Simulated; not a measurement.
**Ti₃AlN: a faulty run and its cure**

The input below was meant for crystalline Ti₃AlN, with PBE, plane waves and PAW.

```yaml
crystal:
  lattice:
    - [4.1170085867, 0.0, 0.0]
    - [0.0, 4.1170085867, 0.0]
    - [0.0, 0.0, 4.1170085867]
  atoms:
    - { symbol: Ti, position: [0.4781953525, 0.0570722238, 0.4770057378] }
    - { symbol: Ti, position: [0.5590116541, 0.4793580551, 0.0471090342] }
    - { symbol: Ti, position: [-0.0472734468, 0.4705560496, 0.5123129429] }
    - { symbol: Al, position: [0.0138468516, -0.025155457, 0.0261076851] }
    - { symbol: "N", position: [0.5073122448, 0.4858368965, 0.5302399026] }
basis:
  ecutwfc: 420
kpoints:
  mp_grid: { grid: [6, 6, 6] }
hamiltonian:
  xc: pbe
scf:
  occupations: { method: gaussian, width: 0.1 }
output:
  forces: true
  stress: true
  eigenvalues: true
relax:
  adjacent_minimum: "off"
  f_tol: 0.005
  max_steps: 2
  cell: { stress_tol: 0.05 }
```

Command:

```bash
dft run input.yaml --threads 1 --pin off --max-ram 2560MiB --backend cpu --events-out ev --progress --plain --runs-dir out
```

Output, shortened (HF is the Harris–Foulkes energy, dr2 the density residual in eV):

```text
Bands: 27, of which v1, the nominal top of the filled ones, is band 22 counted from 1 (21 counted from 0)
Symmetry: 1 space group operations
Space group: P1 (ITA 1), of the structure as read, at distance tolerance 4.1e-5 Å
k-points: 112 of 216 (time reversal used)
Initial density: superposition of atomic densities, corrected by the library's trained network
SCF iter   1: HF=-8423.011310 eV  Δρ=8.50e-3  dr2=3.31e-2
SCF iter   2: HF=-8423.007244 eV  Δρ=4.50e-3  dr2=9.33e-3
SCF iter   3: HF=-8423.006520 eV  Δρ=9.62e-4  dr2=6.51e-4
SCF iter   4: HF=-8423.006461 eV  Δρ=2.32e-4  dr2=4.13e-5
   ...
SCF 1 converged in 7 iterations: F = -8423.006473 eV  dr2 = 3.52e-8
relax step   1: F+E_penalty+E_count = -8423.00647256 eV  Δ(F+E_penalty+E_count) = +0.000e0 eV  max|allowed force component| = 6.856e0 eV/Å  Δτ_max = 0.0000 Å  P = +15.339 GPa  Ω = 69.782 Å³  (7 SCF iters, dr2 threshold 1.00e-7 eV, accepted)
Crystal: 5 atoms, lattice volume = 69.686 Å³
Basis set: ecut = 420 eV, 1359 PW (Γ), exchange–correlation on 60×60×60 points (8 copies of the dense FFT grid, shifted against one another)
Initial density: handed on by an earlier stage of this run
SCF iter   9: HF=-8424.638850 eV  Δρ=1.05e-6  dr2=8.10e-10
SCF iter  10: HF=-8424.638850 eV  Δρ=2.90e-7  dr2=5.39e-11
SCF iter  11: F=-8424.638850 eV  HF=-8424.638850 eV  Δρ=7.98e-8  dr2=4.56e-12
SCF 2 converged in 11 iterations: F = -8424.638850 eV  dr2 = 4.56e-12
relax step   2: F+E_penalty+E_count = -8424.63884996 eV  Δ(F+E_penalty+E_count) = -1.632e0 eV  max|allowed force component| = 3.824e0 eV/Å  Δτ_max = 0.1947 Å  P = +5.554 GPa  Ω = 69.686 Å³  energy of the carried Pulay correction = +9.296e-5 eV  (11 SCF iters, accepted)
Step failed. What follows is not a result of the run: it is the report of the last solve that finished, which converged after 11 SCF iterations.
Free energy (F): -8424.638850 eV
E sigma→0 (E₀):  -8424.630675 eV
Entropy (-TS):   -0.016351 eV (-3.270 meV/atom)
Fermi energy:    13.216415 eV
--- Forces (eV/Å), atoms counted from 1 ---
  atom   1  Ti     0.05187642    -3.82446795     0.43841769
  atom   2  Ti    -0.99249274     0.62206756    -1.38282031
  atom   3  Ti     3.19984543     0.35776026     0.27303102
  atom   4  Al    -0.10362380     0.08243373    -0.08202537
  atom   5  N     -2.15560118     2.76221070     0.75339647
--- Stress (GPa, compression-positive) ---
        5.043720       0.458621      -0.211143
        0.458621       7.002827      -0.011864
       -0.211143      -0.011864       4.150522
  P = ⅓ Tr σ = 5.3990 GPa (53.990 kbar)
```

**Question.** Name the fault and the cure.

**Answer.** The fault is a relaxation cut at too few steps. Forces or stress still stood over their tolerances at the last step allowed. The cure is more steps.

Mended input, as a difference:

```diff
 relax:
-  max_steps: 2
+  max_steps: 100
```

The mended run converges, with a pressure of 0.00 GPa, no gap.

The mended run took 2.8 min on 1 thread of Intel(R) Xeon(R) Platinum 8488C (Sapphire Rapids) (shared host), peak memory 0.5 GiB.